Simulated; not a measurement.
# MgSi (C2/m): a run that goes wrong, beside a sound one

A flawed run on MgSi and a sound one for comparison.

All numbers are computed with an electronic-structure code; they aren't measurements. Logs are shortened: lines on timing, memory, paths and dates and some standing lists are left out, and cuts for length are marked.

## (1) Starting point

It takes space group C2/m (No. 12, monoclinic). Conventional cell: a = 10.661 Å, b = 2.966 Å, c = 4.776 Å, α = 90.00°, β = 110.25°, γ = 90.00°. Si (site symmetry m) is surrounded by 2 Si at 2.58 Å and 5 Mg at 2.82 to 2.92 Å. Mg (site symmetry m) has 7 Si at 2.82 to 2.99 Å and 3 Mg at 2.97 to 3.07 Å as nearest neighbours.

The cell comes from a database or a generator and needn't be the stable form of this composition.

## (2) A run with an altered input

input.yaml reads:

```yaml
crystal:
  lattice:
    - [5.330401, -1.48281, 0.0]
    - [5.330401, 1.48281, 0.0]
    - [-1.652705, 0.0, 4.480628]
  atoms:
    - { symbol: Si, position: [0.347517, 0.347517, 0.158369] }
    - { symbol: Si, position: [0.652483, 0.652483, 0.841631] }
    - { symbol: Mg, position: [0.105793, 0.105793, 0.314048] }
    - { symbol: Mg, position: [0.894207, 0.894207, 0.685952] }
hamiltonian:
  xc: pbesol
  pseudopotentials: { kind: paw }
kpoints:
  mp_grid: { grid: [9, 9, 6] }
scf:
  occupations: { method: fermi_dirac, width: 0.05 }
  mixing: { algorithm: anderson, beta: 0.005, ndim: 1 }
  max_iter: 100
output:
  forces: true
  stress: true
  eigenvalues: true
relax:
  f_tol: 0.01
  max_steps: 40
  cell: { stress_tol: 0.05 }
```

Potentials or basis: built-in PAW.

Run with:

```sh
$ dft run input.yaml --threads 2 --pin off --max-ram 5632MiB --backend cpu --events-out ev --progress --plain --runs-dir out
```

Log:

```text
Warning: RAYON_NUM_THREADS=2 ignored (pool sized by the plan → 2); use --threads N
The last accepted step is kept in <dir> (removed where the run ends without a failure and the disk answers)
Engine: dft, x86_64-unknown-linux-gnu
Pseudopotentials: kind: paw
Pseudopotential: Si, paw, valence charge 4, recommended cutoff 420 eV (normal), Si.paw
Pseudopotential: Mg, paw, valence charge 10, recommended cutoff 420 eV (normal), Mg.paw
Functional definition: PBEsol
[... 261 lines left out ...]
SCF iter  27: F=—  HF=-5067.016675 eV  |F-HF|=—  |Δ(HF+E_count)|=   5.40e-8  Δρ=1.23e-4  dr2=2.46e-5  ethr=8.86e-8  ⟨swp⟩=1.0  Hψ=2520  notcnv=0
SCF iter  28: F=—  HF=-5067.016675 eV  |F-HF|=—  |Δ(HF+E_count)|=   5.37e-8  Δρ=1.22e-4  dr2=2.45e-5  ethr=8.80e-8  ⟨swp⟩=1.0  Hψ=2520  notcnv=0
SCF iter  29: F=—  HF=-5067.016675 eV  |F-HF|=—  |Δ(HF+E_count)|=   5.33e-8  Δρ=1.22e-4  dr2=2.43e-5  ethr=8.74e-8  ⟨swp⟩=1.0  Hψ=2520  notcnv=0
SCF iter  30: F=—  HF=-5067.016675 eV  |F-HF|=—  |Δ(HF+E_count)|=   5.29e-8  Δρ=1.21e-4  dr2=2.41e-5  ethr=8.68e-8  ⟨swp⟩=1.0  Hψ=2520  notcnv=0
SCF iter  31: F=—  HF=-5067.016675 eV  |F-HF|=—  |Δ(HF+E_count)|=   5.26e-8  Δρ=1.21e-4  dr2=2.40e-5  ethr=8.62e-8  ⟨swp⟩=1.0  Hψ=5600  notcnv=0
Mixer restart at iter 31: flushing history
iteration 31: the SCF's residuals had fallen too slowly under its mixing. It goes on by minimising its free energy, and can end on another state than longer mixing would; under `scf.algorithm: density_mixing` no SCF does so, but by `scf.convergence.dm_fallback`
SCF iter  32: F=—  HF=-5067.016668 eV  |F-HF|=—  |Δ(HF+E_count)|=   6.22e-6  Δρ=3.92e-5  dr2=3.95e-6  ethr=8.56e-8  ⟨swp⟩=2.1  Hψ=15534  notcnv=0
SCF iter  33: F=—  HF=-5067.016667 eV  |F-HF|=—  |Δ(HF+E_count)|=   1.28e-6  Δρ=3.23e-6  dr2=2.52e-8  ethr=9.65e-11  ⟨swp⟩=4.1  Hψ=10267  notcnv=0
```

Run time: 40 s. Hardware: 2 threads of AMD EPYC 9R45 (Zen 5), shared host.

The calculation hadn't finished when its time ran out. What is wrong with the input: mixing far too weak (scf.mixing = algorithm anderson, beta 0.005, ndim 1).

## (3) Relaxation of cell and atoms, PBEsol

input.yaml, as its differences from that of step 2:

```diff
@@ -17,4 +17,2 @@
   occupations: { method: fermi_dirac, width: 0.05 }
-  mixing: { algorithm: anderson, beta: 0.005, ndim: 1 }
-  max_iter: 100
 output:
```

Potentials or basis: built-in PAW.

Run with:

```sh
$ dft run input.yaml --threads 2 --pin off --max-ram 5632MiB --backend cpu --events-out ev --progress --plain --runs-dir out
```

Wall time 9.3 s (2 threads of AMD EPYC 9R45 (Zen 5), shared host); peak memory 0.53 GiB.

It converged, with:

- Free energy: -5067.0166 eV
- Relaxed volume: 17.42 Å³/atom
- Relaxed cell: a = 5.379 Å, b = 5.379 Å, c = 4.772 Å, α = 109.30°, β = 109.30°, γ = 32.52°
- Space group after relaxing (to 0.05 Å): C2/m (No. 12)
- Energy gained by relaxing: 8.1 meV/atom
- Ionic steps: 7
- Pressure after relaxing: 0.0 GPa
- Largest force after relaxing: 0.005 eV/Å
- Band gap on the k mesh: none (metal or under the smearing width)

Forces on the atoms (eV/Å):
```
Si  -0.002  0.000 -0.001
Si   0.002  0.000  0.001
Mg   0.002  0.000  0.004
Mg  -0.002  0.000 -0.004
```

The path:
| step | energy change (eV) | largest force (eV/Å) | volume (Å³) |
| --- | --- | --- | --- |
| 1 | 0.0000 | 0.1777 | 70.83 |
| 2 | -0.0091 | 0.1325 | 69.43 |
| 3 | -0.0299 | 0.0495 | 69.91 |
| 4 | -0.0320 | 0.0228 | 69.53 |
| 5 | -0.0324 | 0.0110 | 69.70 |
| 6 | -0.0325 | 0.0049 | 69.69 |
| 7 | -0.0324 | 0.0050 | 69.69 |

Final structure:
```
CELL_PARAMETERS angstrom
5.16370 -1.50592 -0.02440
5.16370 1.50592 -0.02440
-1.62153 0.00000 4.48839
ATOMIC_POSITIONS crystal
Si 0.34741 0.34741 0.15992
Si 0.65259 0.65259 0.84008
Mg 0.10585 0.10585 0.31534
Mg 0.89415 0.89415 0.68466
```

Levels at points of the mesh, in eV from the Fermi level:
```csv
k point,band 11,band 12,band 13,band 14,band 15,band 16,band 17,band 18
"(0.00, 0.00, 0.00)",-5.01,-3.23,-2.85,-0.65,-0.33,3.12,5.41,5.79
"(0.00, 0.00, -0.50)",-4.98,-4.18,-1.62,0.15,3.10,4.48,4.67,6.03
```

Caveat: the plane-wave basis is chosen anew once the cell has moved, so the energies of steps on either side of that aren't comparable; the PAW data sets come from PBE, with cores solved anew for the run's functional, which leaves a small shift of forces and pressure.
